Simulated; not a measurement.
Runs of the program on YSe. Symmetry: Fm-3m, No. 225, cubic system. The conventional cell has a = 5.703 Å, b = 5.703 Å, c = 5.703 Å, α = 90.00°, β = 90.00°, γ = 90.00°. Y (site symmetry m-3m) is surrounded by 6 Se at 2.85 Å. Se (site symmetry m-3m) has 6 Y at 2.85 Å as nearest neighbours.

```csv
level,U,hubbard projectors,double counting,gap on the mesh (eV),pressure (GPa)
LDA+U,Y d U = 8 eV,ortho-atomic (the default),fll (the default),none,(b)
LDA+U,Y d U = 5 eV,ortho-atomic (the default),fll (the default),none,(a)
LDA,-,-,-,none,-2.7
LDA+U,Y d U = 2 eV,ortho-atomic (the default),fll (the default),none,(c)
LDA+U,Y d U = 4 eV,ortho-atomic (the default),fll (the default),none,2.3
LDA+U,Y d U = 6 eV,ortho-atomic (the default),fll (the default),none,5.3
LDA+U,Y d U = 1 eV,ortho-atomic (the default),fll (the default),none,-1.6
LDA+U,Y d U = 3 eV,ortho-atomic (the default),fll (the default),none,0.9
```

Alike in all rows: task band structure; potentials or basis built-in PAW; no spin polarisation; cell as given; k mesh 8 × 8 × 8; cutoff (eV) 420; smearing fermi-dirac 0.05 eV.

Task: Fill in the values left out.

Result: (a) 3.8; (b) 9.1; (c) -0.4.

Caveats: the PAW data sets come from PBE, with cores solved anew for the run's functional, which leaves a small shift of forces and pressure; U without spin polarisation on a metal has little footing (some runs).

A k mesh can miss the band edges, and the runs leave out spin-orbit coupling on Se, Y.

A gap of «none» marks a metal or a gap under the smearing width.

Wall-clock times with 2 atoms in the input: LDA band structure, 2.8 s; LDA+U band structure (7 runs), 2.8 to 3.8 s each. They ran on 2 threads of Arm Neoverse V1. Launch command: `dft run input.yaml --threads 2 --pin off --max-ram 5632MiB --backend cpu --events-out ev --progress --plain --runs-dir out`. This isn't a like-for-like benchmark. The hosts were shared with other jobs. The program was a development build.
